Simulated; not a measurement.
## How much do the gradients of CdS depend on the method?

Cell: a COD entry whose atoms were relaxed with PBE, the cell held.

```cif
data_structure
_symmetry_space_group_name_H-M 'P 1'
_symmetry_Int_Tables_number 1
_cell_length_a 4.1500
_cell_length_b 4.1500
_cell_length_c 6.7370
_cell_angle_alpha 90.000
_cell_angle_beta 90.000
_cell_angle_gamma 120.000
_cell_volume 100.48
loop_
_atom_site_label
_atom_site_type_symbol
_atom_site_fract_x
_atom_site_fract_y
_atom_site_fract_z
_atom_site_occupancy
Cd1 Cd 0.33333 0.66667 0.99897 1
Cd2 Cd 0.66667 0.33333 0.49897 1
S3 S 0.33333 0.66667 0.37603 1
S4 S 0.66667 0.33333 0.87603 1
```

Atoms are numbered from 1 in the order listed; like atoms form one site, named after its first atom.

First run. Level of theory: DFT, PBE, plane waves and PAW, scalar-relativistic, 420 eV cutoff, Γ-centred 12×12×7 k-points, Fermi–Dirac smearing 0.02 eV.

```csv
site,atom,V_zz (10²¹ V/m²),η
Cd,1,0.29,0.00
S,3,-0.066,0.00
```

Second run. The same atoms and settings, except that the functional is r2SCAN and the cutoff is 500 eV.

Problem. Given the first result, estimate the second.

Solution. 

```json
{"site": "Cd", "atom": "1", "V_zz": "0.34", "η": "0.00", "change of V_zz": "+0.05"}
{"site": "S", "atom": "3", "V_zz": "-0.050", "η": "0.00", "change of V_zz": "+0.02"}
```

The largest change of V_zz is on Cd, from 0.29 to 0.34.

Without spin–orbit coupling (the program notes it for Cd) the gradients can shift by some per cent, and by up to a factor of two, as the program warns.

Of two timed runs behind this (inputs of 4 atoms), the shorter needed 26 s of wall time and the longer 31 s, on one thread of AMD EPYC 9R14 (Zen 4). Launch command: `dft run input.yaml --threads 1 --pin off --max-ram 3072MiB --backend cpu --events-out ev --progress --plain --runs-dir out`. The hosts were shared, and the program was a development build.
